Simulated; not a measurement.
A run of the program is set up as follows.

input.yaml

```yaml
crystal:
  lattice:
    - [1.4954021916, 0.8633708579, 5.2541103959]
    - [-1.4954021916, 0.8633708579, 5.2541103959]
    - [0.0, -1.7267417157, 5.2541103959]
  atoms:
    - { symbol: Cr, position: [0.0, 0.0, 0.0], spin: 3.0 }
    - { symbol: Na, position: [0.5, 0.5, 0.5] }
    - { symbol: O, position: [0.73280372, 0.73280372, 0.73280372] }
    - { symbol: O, position: [0.26719628, 0.26719628, 0.26719628] }
hamiltonian:
  xc: { exchange: pbe, correlation: pbe, exx: { coeff: 0.25, omega: 0.3 } }
  pseudopotentials: { kind: paw }
magnetization:
  spin_polarized: true
kpoints:
  mp_grid: { grid: [5, 5, 5] }
  band_path:
    path:
      - [[0.0, 0.0, 0.0], [0.5, 0.0, 0.0], [0.5, 0.1846680187, -0.1846680187]]
      - [[0.8153319813, 0.5, 0.1846680187], [0.5, 0.5, 0.5], [0.0, 0.0, 0.0], [0.3423340093, 0.0, -0.3423340093]]
      - [[0.6576659907, 0.3423340093, 0.0], [0.5, 0.5, 0.0], [0.6576659907, 0.6576659907, 0.1846680187], [0.5, 0.5, 0.5]]
      - [[0.5, 0.0, 0.0], [0.8153319813, 0.3423340093, 0.3423340093]]
    npoints: 4
scf:
  occupations: { method: fermi_dirac, width: 0.05 }
  n_extra_bands: 10
output:
  forces: true
  stress: true
  eigenvalues: true
  fatbands: false
  write_density: true
  write_potential: true
  elf: true
  volumetric_format: npy
```

Potentials or basis: built-in PAW.

Command:

```sh
$ dft run input.yaml --threads 2 --pin off --max-ram 5632MiB --backend cpu --events-out ev --progress --plain --runs-dir out
```

Q: Estimate the largest force.

A: 0.279 eV/Å.

Q: Estimate the absolute moment.

A: 3.08 μB per cell.

Levels at the corners of the path, in eV from the valence-band top:
Spin up:
```
point  band 15  band 16  band 17  band 18  band 19  band 20  band 21  band 22  band 23  band 24
    Γ    -1.49    -1.49    -1.39    -1.39    -0.36     5.23     5.23     5.61     9.46    12.11
    L    -2.81    -2.65    -1.18    -0.91    -0.50     4.94     5.27    10.78    10.81    11.82
   B1    -3.32    -2.97    -1.42    -0.47    -0.37     4.95     4.96    10.74    11.42    14.06
    B    -3.32    -2.97    -1.42    -0.47    -0.37     4.95     4.96    10.74    11.42    14.06
    Z    -1.48    -1.48    -1.46    -1.46    -0.16     5.28     5.28     7.53     8.42    11.11
    Γ    -1.49    -1.49    -1.39    -1.39    -0.36     5.23     5.23     5.61     9.46    12.11
    X    -3.32    -3.02    -1.43    -0.42    -0.40     4.94     4.96    10.84    11.35    14.05
    Q    -3.32    -3.02    -1.43    -0.42    -0.40     4.94     4.96    10.84    11.35    14.05
    F    -2.65    -2.48    -1.29    -0.91    -0.56     5.11     5.29     9.05    11.32    13.09
   P1    -2.66    -2.54    -1.26    -0.89    -0.54     5.02     5.29     9.32    11.40    12.67
    Z    -1.48    -1.48    -1.46    -1.46    -0.16     5.28     5.28     7.53     8.42    11.11
    L    -2.81    -2.65    -1.18    -0.91    -0.50     4.94     5.27    10.78    10.81    11.82
    P    -2.66    -2.54    -1.26    -0.89    -0.54     5.02     5.29     9.32    11.40    12.67
```
Spin down:
| point | band 14 | band 15 | band 16 | band 17 | band 18 | band 19 |
| --- | --- | --- | --- | --- | --- | --- |
| Γ | -1.65 | -1.39 | -1.39 | 4.96 | 4.96 | 5.75 |
| L | -3.29 | -2.65 | -2.58 | 4.44 | 6.07 | 6.08 |
| B1 | -3.18 | -2.90 | -2.71 | 5.17 | 5.77 | 5.89 |
| B | -3.18 | -2.90 | -2.71 | 5.17 | 5.77 | 5.89 |
| Z | -2.93 | -1.46 | -1.46 | 4.97 | 4.97 | 5.66 |
| Γ | -1.65 | -1.39 | -1.39 | 4.96 | 4.96 | 5.75 |
| X | -3.14 | -2.89 | -2.77 | 5.19 | 5.83 | 5.83 |
| Q | -3.14 | -2.89 | -2.77 | 5.19 | 5.83 | 5.83 |
| F | -2.96 | -2.58 | -2.35 | 4.15 | 6.07 | 6.13 |
| P1 | -3.04 | -2.58 | -2.38 | 4.22 | 6.07 | 6.10 |
| Z | -2.93 | -1.46 | -1.46 | 4.97 | 4.97 | 5.66 |
| L | -3.29 | -2.65 | -2.58 | 4.44 | 6.07 | 6.08 |
| P | -3.04 | -2.58 | -2.38 | 4.22 | 6.07 | 6.10 |

Caveat: the k mesh is coarse (spacing up to 0.49 Å⁻¹), so the values aren't converged, least of all with exact exchange; the magnetic or orbital state may not be the lowest; the k mesh misses the band edges, so the gap on the mesh is wider than the one along the path; a cell with one magnetic atom can't hold antiferromagnetic order, which such compounds often take; the PAW data sets come from PBE, with cores solved anew for the run's functional, which leaves a small shift of forces and pressure.

The HSE03 band structure behind this (4 atoms in its input) took 4 min (wall time) on 2 threads of Intel Xeon 6975P-C (Granite Rapids), with a peak memory of 1.3 GiB. The host was shared, and the program was a development build.
